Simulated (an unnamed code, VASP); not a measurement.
# TiB: VASP beside the unnamed code

```
Ti B
1.0
     0.00000    2.10100    2.10100
     2.10100    0.00000    2.10100
     2.10100    2.10100    0.00000
Ti B
1 1
Cartesian
  3.1515 3.1515 3.1515
  0.0000 0.0000 0.0000
```

Alike in both runs: task electric field gradients; functional LDA; k mesh 13 × 13 × 13; occupations fermi-dirac, width 0.05 eV; no spin polarisation.

|  | VASP | unnamed code |
| --- | --- | --- |
| version | VASP 6.6.1 | unnamed code |
| potentials or method | VASP PAW LDA potentials, release 64 (Ti_sv, B), cutoff 520 eV | all-electron PAW with datasets made for the crystal, scalar-relativistic |

|  | VASP | unnamed code | unnamed code less VASP |
| --- | --- | --- | --- |
| Vzz of the field gradient on the site that differs most (V/Å²) | 0.0 | 0.0 | 0.00 |

The unnamed code ran all-electron here, so the differences hold the error of VASP's frozen core and of both bases.

Cost of the runs:

- unnamed code: 16 s of wall time on 1 thread of an Arm Neoverse V1, started by `dft run input.yaml --threads 1 --pin off --max-ram 3072MiB --backend cpu --events-out ev --progress --plain --runs-dir out`.

Each run was timed once on a host shared with other jobs, which can slow it. A run may also have computed things that aren't shown. The unnamed code was a development build.
